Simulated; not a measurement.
**How much do the gradients of WO3 depend on the method?**

Cell: a structure deposited in the COD, ions relaxed with PBE at fixed cell.

```cif
data_WO3
_symmetry_space_group_name_H-M 'P4/ncc:1'
_symmetry_Int_Tables_number 130
_cell_length_a 5.2885
_cell_length_b 5.2885
_cell_length_c 7.8626
_cell_angle_alpha 90.000
_cell_angle_beta 90.000
_cell_angle_gamma 90.000
loop_
_atom_site_label
_atom_site_type_symbol
_atom_site_symmetry_multiplicity
_atom_site_Wyckoff_symbol
_atom_site_fract_x
_atom_site_fract_y
_atom_site_fract_z
W W 4 c 0.5000 0.0000 0.2818
O5 O 8 f 0.2117 0.7883 0.2500
O13 O 4 c 0.5000 0.0000 0.0056
```

One atom of each set is listed.

First run. Computed with an electronic-structure code: DFT, PBE, plane waves and PAW, scalar-relativistic, 420 eV cutoff, Γ-centred 5×5×3 k-points, Fermi–Dirac smearing 0.02 eV.

```csv
site,V_zz (10²¹ V/m²),η
W,15.06,0.00
O5,4.62,0.43
O13,1.78,0.00
```

Second run. The same atoms and settings, except that the functional is PBEsol.

Question: What does the second run give?

Answer: 

```csv
site,V_zz,η,change of V_zz
W,14.91,0.00,-0.15
O5,4.48,0.45,-0.14
O13,1.67,0.00,-0.11
```

The largest change of V_zz is on W, from 15.06 to 14.91. In per cent, |V_zz| changes by -1 on W, -6 to -3 on O (all sites that start above 0.5).

Without spin–orbit coupling the gradients at and beside W can be off by some per cent, at some sites by more.

Time and hardware: of two timed runs behind this (inputs of 16 atoms), the shorter needed 8.3 s of wall time and the longer 32 s, on 4 threads of Intel Xeon Platinum 8259CL (Skylake/Cascade Lake). Launch command: `dft run input.yaml --threads 4 --pin off --max-ram 8192MiB --backend cpu --events-out ev --progress --plain --runs-dir out`. The hosts were shared, and the program was a development build.
